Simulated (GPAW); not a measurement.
# Hf (Im-3m) in GPAW: a series of runs

The runs below take Hf through relaxation of cell and atoms, with PBEsol.

Everything below comes from runs of GPAW 26.7.0. Logs are shortened: lines on timing, memory, paths and dates and some standing lists are left out, and cuts for length are marked. The log counts tension as positive stress, the text compression.

## 1. The crystal as given

The structure is cubic, space group Im-3m (No. 229). Conventional cell: a = 3.610 Å, b = 3.610 Å, c = 3.610 Å, α = 90.00°, β = 90.00°, γ = 90.00°. Hf (site symmetry m-3m) has 8 Hf at 3.13 Å as nearest neighbours.

This isn't the form of Hf at room conditions, which is hcp.

## 2. Relaxation of cell and atoms, PBEsol

Contents of run.py:

```python
from ase import Atoms
from ase.filters import FrechetCellFilter
from ase.io import write
from ase.optimize import BFGS
from gpaw import GPAW, PW, setup_paths

setup_paths.insert(0, '.')

atoms = Atoms(['Hf'],
              cell=[[-1.805, 1.805, 1.805],
                    [1.805, -1.805, 1.805],
                    [1.805, 1.805, -1.805]],
              scaled_positions=[[0.0, 0.0, 0.0]],
              pbc=True)

calc = GPAW(mode=PW(600),
            xc='PBEsol',
            kpts={'size': (10, 10, 10), 'gamma': True},
            occupations={'name': 'fermi-dirac', 'width': 0.05},
            nbands=14,
            convergence={'density': 1e-05, 'forces': 0.0001},
            maxiter=150,
            txt='gpaw.txt')
atoms.calc = calc
opt = BFGS(FrechetCellFilter(atoms), trajectory='relax.traj', logfile='-')
done = opt.run(fmax=0.02, steps=60)
calc.write('gs.gpw')
write('result.traj', atoms)
print('Converged:', done)
print('Cell:', atoms.cell.cellpar().round(4))
print('Volume:', round(atoms.get_volume(), 4))
print(atoms.get_scaled_positions().round(5))
```

Potentials or basis: PAW data sets generated in the run's folder for this functional, pw.

Launch:

```
$ gpaw-setup -f PBEsol Hf
$ OMP_NUM_THREADS=1 python run.py
```

gpaw.txt:

```text
__  _  _
 | _ |_)|_||  |
 |__||  | ||/\| - 26.7.0

Input parameters:
  mode=PW(ecut=600.0),
  convergence={'density': 1e-05, 'forces': 0.0001},
  kpts=MonkhorstPack(size=(10, 10, 10), gamma=True),
  maxiter=150,
  nbands=14,
  occupations=Occupations(name='fermi-dirac', width=0.05),
  xc=XC(name='PBEsol')

Diagonalizing LCAO Hamiltonian
Converting LCAO to pw mode

       Hf

Atoms  # Å, Bohr magnetons
|   | symbol |        x |        y |        z |    initial magnetic moments |
|---|--------|----------|----------|----------|-----------------------------|
| 0 |     Hf | 0.000000 | 0.000000 | 0.000000 | ( 0.0000,  0.0000,  0.0000) |

Unit cell  # Å
| periodic |         x |         y |         z |  lengths |     angles |
|----------|-----------|-----------|-----------|----------|------------|
|      yes | -1.805000 |  1.805000 |  1.805000 | 3.126352 | 109.471221 |
|      yes |  1.805000 | -1.805000 |  1.805000 | 3.126352 | 109.471221 |
|      yes |  1.805000 |  1.805000 | -1.805000 | 3.126352 | 109.471221 |
[... 215 lines left out ...]
Stress tensor  # eV/Ang^3
|        x |        y |        z |
|----------|----------|----------|
| 0.054066 | 0.000000 | 0.000000 |
| 0.000000 | 0.054066 | 0.000000 |
| 0.000000 | 0.000000 | 0.054066 |

Forces  # eV/Ang
|        x |        y |       z |
|----------|----------|---------|
| -0.00000 | -0.00000 | 0.00000 |  # Hf   0

Interpolating wave functions to new cell

       Hf

Atoms  # Å, Bohr magnetons
|   | symbol |         x |         y |        z |    initial magnetic moments |
|---|--------|-----------|-----------|----------|-----------------------------|
| 0 |     Hf | -0.000000 | -0.000000 | 0.000000 | ( 0.0000,  0.0000,  0.0000) |

Unit cell  # Å
| periodic |         x |         y |         z |  lengths |     angles |
|----------|-----------|-----------|-----------|----------|------------|
|      yes | -1.772502 |  1.772502 |  1.772502 | 3.070063 | 109.471221 |
|      yes |  1.772502 | -1.772502 |  1.772502 | 3.070063 | 109.471221 |
|      yes |  1.772502 |  1.772502 | -1.772502 | 3.070063 | 109.471221 |
[... 212 lines left out ...]
No gap
No difference between direct/indirect transitions

Stress tensor  # eV/Ang^3
|         x |         y |         z |
|-----------|-----------|-----------|
|  0.024429 | -0.000000 | -0.000000 |
| -0.000000 |  0.024429 | -0.000000 |
| -0.000000 | -0.000000 |  0.024429 |

Forces  # eV/Ang
|        x |       y |        z |
|----------|---------|----------|
| -0.00000 | 0.00000 | -0.00000 |  # Hf   0

Interpolating wave functions to new cell

       Hf

Atoms  # Å, Bohr magnetons
|   | symbol |         x |         y |         z |    initial magnetic moments |
|---|--------|-----------|-----------|-----------|-----------------------------|
| 0 |     Hf | -0.000000 | -0.000000 | -0.000000 | ( 0.0000,  0.0000,  0.0000) |

Unit cell  # Å
| periodic |         x |         y |         z |  lengths |     angles |
|----------|-----------|-----------|-----------|----------|------------|
|      yes | -1.748582 |  1.748582 |  1.748582 | 3.028633 | 109.471221 |
|      yes |  1.748582 | -1.748582 |  1.748582 | 3.028633 | 109.471221 |
|      yes |  1.748582 |  1.748582 | -1.748582 | 3.028633 | 109.471221 |
[... 163 lines left out ...]
SCF iterations
|iter     | |      energy | eigst |  dens |force |
|---------|-|-------------|-------|-------|------|
|iter:   1| |   -7.944524 | -0.70 |       |      |
|iter:   2| |   -7.938353 | -3.70 | -1.72 |      |
|iter:   3| |   -7.909354 | -2.57 | -1.76 |      |
|iter:   4| |   -7.910489 | -4.20 | -2.58 |      |
|iter:   5| |   -7.911032c| -5.39 | -2.87 |      |
|iter:   6| |   -7.911034c| -7.46c| -4.21 |      |
|iter:   7| |   -7.911034c| -9.07c| -4.58 |      |
|iter:   8| |   -7.911034c|-10.23c| -6.06c|      |
|iter:   9| |   -7.911034c|-10.88c| -6.61c|-25.30c|

Converged in 9 steps
Energy contributions relative to reference atoms: (reference = -409762.375317)

Energy contributions:
  Kinetic:           6.986306
  Coulomb:          -6.013108
  Zero:             -0.505150
  External:          0.000000
  Xc:               -8.372457
  Entropy:          -0.013249
  Spinorbit:         0.000000
  ----------------------------
  Free energy:      -7.917658
  Extrapolated:     -7.911034
[... 22 lines left out ...]
No gap
No difference between direct/indirect transitions

Stress tensor  # eV/Ang^3
|         x |         y |         z |
|-----------|-----------|-----------|
| -0.001605 | -0.000000 |  0.000000 |
| -0.000000 | -0.001605 | -0.000000 |
|  0.000000 | -0.000000 | -0.001605 |

Forces  # eV/Ang
|        x |        y |        z |
|----------|----------|----------|
| -0.00000 | -0.00000 | -0.00000 |  # Hf   0

Interpolating wave functions to new cell

       Hf

Atoms  # Å, Bohr magnetons
|   | symbol |         x |         y |         z |    initial magnetic moments |
|---|--------|-----------|-----------|-----------|-----------------------------|
| 0 |     Hf | -0.000000 | -0.000000 | -0.000000 | ( 0.0000,  0.0000,  0.0000) |

Unit cell  # Å
| periodic |         x |         y |         z |  lengths |     angles |
|----------|-----------|-----------|-----------|----------|------------|
|      yes | -1.749992 |  1.749992 |  1.749992 | 3.031075 | 109.471221 |
|      yes |  1.749992 | -1.749992 |  1.749992 | 3.031075 | 109.471221 |
|      yes |  1.749992 |  1.749992 | -1.749992 | 3.031075 | 109.471221 |
[... 163 lines left out ...]
SCF iterations
|iter     | |      energy | eigst |  dens |force |
|---------|-|-------------|-------|-------|------|
|iter:   1| |   -7.911186 | -3.12 |       |      |
|iter:   2| |   -7.911164 | -6.12 | -2.94 |      |
|iter:   3| |   -7.911060c| -5.03 | -2.98 |      |
|iter:   4| |   -7.911063c| -6.65 | -3.80 |      |
|iter:   5| |   -7.911065c| -7.83c| -4.09 |      |
|iter:   6| |   -7.911065c| -9.05c| -5.43c|      |
|iter:   7| |   -7.911065c| -9.54c| -5.81c|-25.65c|

Converged in 7 steps
Energy contributions relative to reference atoms: (reference = -409762.375317)

Energy contributions:
  Kinetic:           6.814147
  Coulomb:          -5.879077
  Zero:             -0.505057
  External:          0.000000
  Xc:               -8.334444
  Entropy:          -0.013267
  Spinorbit:         0.000000
  ----------------------------
  Free energy:      -7.917699
  Extrapolated:     -7.911065
[... 22 lines left out ...]
No gap
No difference between direct/indirect transitions

Stress tensor  # eV/Ang^3
|        x |         y |         z |
|----------|-----------|-----------|
| 0.000032 |  0.000000 |  0.000000 |
| 0.000000 |  0.000032 | -0.000000 |
| 0.000000 | -0.000000 |  0.000032 |

Forces  # eV/Ang
|        x |        y |        z |
|----------|----------|----------|
| -0.00000 | -0.00000 | -0.00000 |  # Hf   0

# Writing to gs.gpw (mode='')
```

stdout:

```text
Step          Energy          fmax
BFGS:    0       -7.857433        1.271803
BFGS:    1       -7.907191        0.544149
BFGS:    2       -7.917658        0.034319
BFGS:    3       -7.917699        0.000678
Converged: True
Cell: [  3.0311   3.0311   3.0311 109.4712 109.4712 109.4712]
Volume: 21.4372
[[0. 0. 0.]]
```

Run time: 46 s. Hardware: 1 thread of Arm Neoverse V1, shared host; peak memory 0.17 GiB.

What came out:

```yaml
Free_energy: -7.9177 eV
Relaxed_volume: 21.44 Å³/atom
Relaxed_cell: a = 3.031 Å, b = 3.031 Å, c = 3.031 Å, α = 109.47°, β = 109.47°, γ = 109.47°
Space_group_after_relaxing_to_0.05_Å: Im-3m (No. 229)
Energy_gained_by_relaxing: 61.3 meV/atom
Ionic_steps: 4
Pressure_after_relaxing: 0.0 GPa
Band_gap_on_the_k_mesh: none (metal or under the smearing width)
```

The path:
```csv
step,energy change (eV),largest force (eV/Å),pressure (GPa),volume (Å³)
1,0.0000,0.0000,-8.66,23.52
2,-0.0505,0.0000,-3.91,22.28
3,-0.0612,0.0000,0.26,21.39
4,-0.0613,0.0000,-0.01,21.44
```

Final structure:
```yaml
crystal:
  lattice:
    - [-1.74999, 1.74999, 1.74999]
    - [1.74999, -1.74999, 1.74999]
    - [1.74999, 1.74999, -1.74999]
  atoms:
    - { symbol: Hf, position: [0.00000, 0.00000, 0.00000] }
```

Levels at points of the mesh, in eV from the Fermi level:
```tsv
k point	band 3	band 4	band 5	band 6	band 7	band 8	band 9	band 10
(0.00, 0.00, 0.00)	-29.68	-29.68	-7.15	1.53	1.53	1.53	4.43	4.43
(0.50, 0.50, 0.00)	-29.98	-29.68	-3.51	-0.59	1.22	4.28	5.32	7.96
(0.50, 0.50, 0.50)	-30.33	-30.33	-2.77	-2.77	7.07	7.07	7.07	7.56
```

Caveat: the real-space grid changes only in steps as the cell moves.

## 3. Relaxation of cell and atoms, PBEsol, target pressure 2 GPa, at which the enthalpy is minimised

run.py: that of step 2 with these lines changed.

```diff
@@ -4,2 +4,3 @@
 from ase.optimize import BFGS
+from ase.units import GPa
 from gpaw import GPAW, PW, setup_paths
@@ -24,3 +25,3 @@
 atoms.calc = calc
-opt = BFGS(FrechetCellFilter(atoms), trajectory='relax.traj', logfile='-')
+opt = BFGS(FrechetCellFilter(atoms, scalar_pressure=2 * GPa), trajectory='relax.traj', logfile='-')
 done = opt.run(fmax=0.02, steps=60)
```

Potentials or basis: PAW data sets generated in the run's folder for this functional, pw.

Launch:

```
$ gpaw-setup -f PBEsol Hf
$ OMP_NUM_THREADS=1 python run.py
```

gpaw.txt:

```text
__  _  _
 | _ |_)|_||  |
 |__||  | ||/\| - 26.7.0

Input parameters:
  mode=PW(ecut=600.0),
  convergence={'density': 1e-05, 'forces': 0.0001},
  kpts=MonkhorstPack(size=(10, 10, 10), gamma=True),
  maxiter=150,
  nbands=14,
  occupations=Occupations(name='fermi-dirac', width=0.05),
  xc=XC(name='PBEsol')

Diagonalizing LCAO Hamiltonian
Converting LCAO to pw mode

       Hf

Atoms  # Å, Bohr magnetons
|   | symbol |        x |        y |        z |    initial magnetic moments |
|---|--------|----------|----------|----------|-----------------------------|
| 0 |     Hf | 0.000000 | 0.000000 | 0.000000 | ( 0.0000,  0.0000,  0.0000) |

Unit cell  # Å
| periodic |         x |         y |         z |  lengths |     angles |
|----------|-----------|-----------|-----------|----------|------------|
[... 724 lines left out ...]
| periodic |         x |         y |         z |  lengths |     angles |
|----------|-----------|-----------|-----------|----------|------------|
|      yes | -1.739520 |  1.739520 |  1.739520 | 3.012938 | 109.471221 |
|      yes |  1.739520 | -1.739520 |  1.739520 | 3.012938 | 109.471221 |
|      yes |  1.739520 |  1.739520 | -1.739520 | 3.012938 | 109.471221 |
[... 163 lines left out ...]
SCF iterations
|iter     | |      energy | eigst |  dens |force |
|---------|-|-------------|-------|-------|------|
|iter:   1| |   -7.908949 | -2.94 |       |      |
|iter:   2| |   -7.908916 | -5.96 | -2.85 |      |
|iter:   3| |   -7.908761c| -4.86 | -2.89 |      |
|iter:   4| |   -7.908766c| -6.48 | -3.71 |      |
|iter:   5| |   -7.908770c| -7.65c| -4.01 |      |
|iter:   6| |   -7.908770c| -8.87c| -5.36c|      |
|iter:   7| |   -7.908770c| -9.37c| -5.73c|-25.94c|

Converged in 7 steps
Energy contributions relative to reference atoms: (reference = -409762.375317)

Energy contributions:
  Kinetic:           8.101744
  Coulomb:          -6.878972
  Zero:             -0.505737
  External:          0.000000
  Xc:               -8.619223
  Entropy:          -0.013162
  Spinorbit:         0.000000
  ----------------------------
  Free energy:      -7.915351
  Extrapolated:     -7.908770
[... 25 lines left out ...]
Stress tensor  # eV/Ang^3
|         x |         y |         z |
|-----------|-----------|-----------|
| -0.012440 |  0.000000 |  0.000000 |
|  0.000000 | -0.012440 | -0.000000 |
|  0.000000 | -0.000000 | -0.012440 |

Forces  # eV/Ang
|        x |        y |        z |
|----------|----------|----------|
| -0.00000 | -0.00000 | -0.00000 |  # Hf   0

# Writing to gs.gpw (mode='')
```

It took 44 s on 1 thread of Arm Neoverse V1, shared host; peak memory 0.17 GiB.

Results:

- Free energy: -7.9154 eV
- Relaxed volume: 21.05 Å³/atom
- Relaxed cell: a = 3.013 Å, b = 3.013 Å, c = 3.013 Å, α = 109.47°, β = 109.47°, γ = 109.47°
- Space group after relaxing (to 0.05 Å): Im-3m (No. 229)
- Energy change on relaxing (the enthalpy is what falls): -59.0 meV/atom
- Ionic steps: 4
- Pressure after relaxing: 2.0 GPa
- Band gap on the k mesh: none (metal or under the smearing width)

Step by step:
```
step  energy change (eV)  largest force (eV/Å)  pressure (GPa)  volume (Å³)
   1              0.0000                0.0000           -8.66        23.52
   2             -0.0564                0.0000           -2.68        22.00
   3             -0.0581                0.0000            2.33        20.99
   4             -0.0590                0.0000            1.99        21.05
```

Final structure:
```xyz
1
Lattice="-1.7395 1.7395 1.7395 1.7395 -1.7395 1.7395 1.7395 1.7395 -1.7395" Properties=species:S:1:pos:R:3 pbc="T T T"
Hf    0.0000    0.0000    0.0000
```

Caveat: the real-space grid changes only in steps as the cell moves.

## 4. Relaxation of cell and atoms, PBEsol, target pressure 5 GPa, at which the enthalpy is minimised

run.py: that of step 3 with these lines changed.

```diff
@@ -25,3 +25,3 @@
 atoms.calc = calc
-opt = BFGS(FrechetCellFilter(atoms, scalar_pressure=2 * GPa), trajectory='relax.traj', logfile='-')
+opt = BFGS(FrechetCellFilter(atoms, scalar_pressure=5 * GPa), trajectory='relax.traj', logfile='-')
 done = opt.run(fmax=0.02, steps=60)
```

Launch:

```
$ gpaw-setup -f PBEsol Hf
$ OMP_NUM_THREADS=1 python run.py
```

It took 42 s on 1 thread of Arm Neoverse V1, shared host; peak memory 0.17 GiB.

The run converged. Its results:

| Quantity | Value |
| --- | --- |
| Free energy | -7.9039 eV |
| Relaxed volume | 20.53 Å³/atom |
| Relaxed cell | a = 2.988 Å, b = 2.988 Å, c = 2.988 Å, α = 109.47°, β = 109.47°, γ = 109.47° |
| Space group after relaxing (to 0.05 Å) | Im-3m (No. 229) |
| Energy change on relaxing (the enthalpy is what falls) | -47.5 meV/atom |
| Ionic steps | 4 |
| Pressure after relaxing | 5.0 GPa |
| Band gap on the k mesh | none (metal or under the smearing width) |

Step by step:
| step | energy change (eV) | largest force (eV/Å) | pressure (GPa) | volume (Å³) |
| --- | --- | --- | --- | --- |
| 1 | 0.0000 | 0.0000 | -8.66 | 23.52 |
| 2 | -0.0609 | 0.0000 | -0.74 | 21.59 |
| 3 | -0.0450 | 0.0000 | 5.45 | 20.45 |
| 4 | -0.0475 | 0.0000 | 4.99 | 20.53 |

Final structure:
```
Hf
1.0
    -1.72488    1.72488    1.72488
     1.72488   -1.72488    1.72488
     1.72488    1.72488   -1.72488
Hf
1
Cartesian
  0.0000 0.0000 0.0000
```

Levels at points of the mesh, in eV from the Fermi level:
| k point | band 2 | band 3 | band 4 | band 5 | band 6 | band 7 | band 8 | band 9 | band 10 |
| --- | --- | --- | --- | --- | --- | --- | --- | --- | --- |
| (0.00, 0.00, 0.00) | -29.52 | -29.52 | -29.52 | -7.30 | 1.55 | 1.55 | 1.55 | 4.57 | 4.57 |
| (0.50, 0.50, 0.00) | -30.61 | -29.87 | -29.53 | -3.66 | -0.69 | 1.40 | 4.46 | 5.54 | 8.35 |
| (0.50, 0.50, 0.50) | -30.27 | -30.27 | -30.27 | -2.99 | -2.99 | 7.40 | 7.40 | 7.40 | 7.93 |

Caveat: the real-space grid changes only in steps as the cell moves.

## 5. Relaxation of cell and atoms, PBEsol, target pressure 10 GPa, at which the enthalpy is minimised

run.py: that of step 4 with these lines changed.

```diff
@@ -25,3 +25,3 @@
 atoms.calc = calc
-opt = BFGS(FrechetCellFilter(atoms, scalar_pressure=5 * GPa), trajectory='relax.traj', logfile='-')
+opt = BFGS(FrechetCellFilter(atoms, scalar_pressure=10 * GPa), trajectory='relax.traj', logfile='-')
 done = opt.run(fmax=0.02, steps=60)
```

Launch:

```
$ gpaw-setup -f PBEsol Hf
$ OMP_NUM_THREADS=1 python run.py
```

Run time: 42 s. Hardware: 1 thread of Arm Neoverse V1, shared host; peak memory 0.16 GiB.

The run converged. Its results:

* Free energy: -7.8674 eV
* Relaxed volume: 19.74 Å³/atom
* Relaxed cell: a = 2.949 Å, b = 2.949 Å, c = 2.949 Å, α = 109.47°, β = 109.47°, γ = 109.47°
* Space group after relaxing (to 0.05 Å): Im-3m (No. 229)
* Energy change on relaxing (the enthalpy is what falls): -10.6 meV/atom
* Ionic steps: 4
* Pressure after relaxing: 10.0 GPa
* Band gap on the k mesh: none (metal or under the smearing width)

The path:
| step | energy change (eV) | largest force (eV/Å) | pressure (GPa) | volume (Å³) |
| --- | --- | --- | --- | --- |
| 1 | 0.0000 | 0.0000 | -8.66 | 23.52 |
| 2 | -0.0569 | 0.0000 | 2.75 | 20.92 |
| 3 | -0.0053 | 0.0000 | 10.55 | 19.66 |
| 4 | -0.0106 | 0.0000 | 10.00 | 19.74 |

Final structure:
```
Hf
1.0
    -1.70256    1.70256    1.70256
     1.70256   -1.70256    1.70256
     1.70256    1.70256   -1.70256
Hf
1
Cartesian
  0.0000 0.0000 0.0000
```

Levels at points of the mesh, in eV from the Fermi level:
| k point | band 2 | band 3 | band 4 | band 5 | band 6 | band 7 | band 8 | band 9 | band 10 |
| --- | --- | --- | --- | --- | --- | --- | --- | --- | --- |
| (0.00, 0.00, 0.00) | -29.39 | -29.39 | -29.39 | -7.44 | 1.55 | 1.55 | 1.55 | 4.70 | 4.70 |
| (0.50, 0.50, 0.00) | -30.62 | -29.78 | -29.40 | -3.82 | -0.79 | 1.57 | 4.61 | 5.73 | 8.71 |
| (0.50, 0.50, 0.50) | -30.24 | -30.24 | -30.24 | -3.20 | -3.20 | 7.70 | 7.70 | 7.70 | 8.27 |

Caveat: the real-space grid changes only in steps as the cell moves; the volume moved by over 15 % at a fixed basis, so the end points are rough.

[end of part 1 of 2]
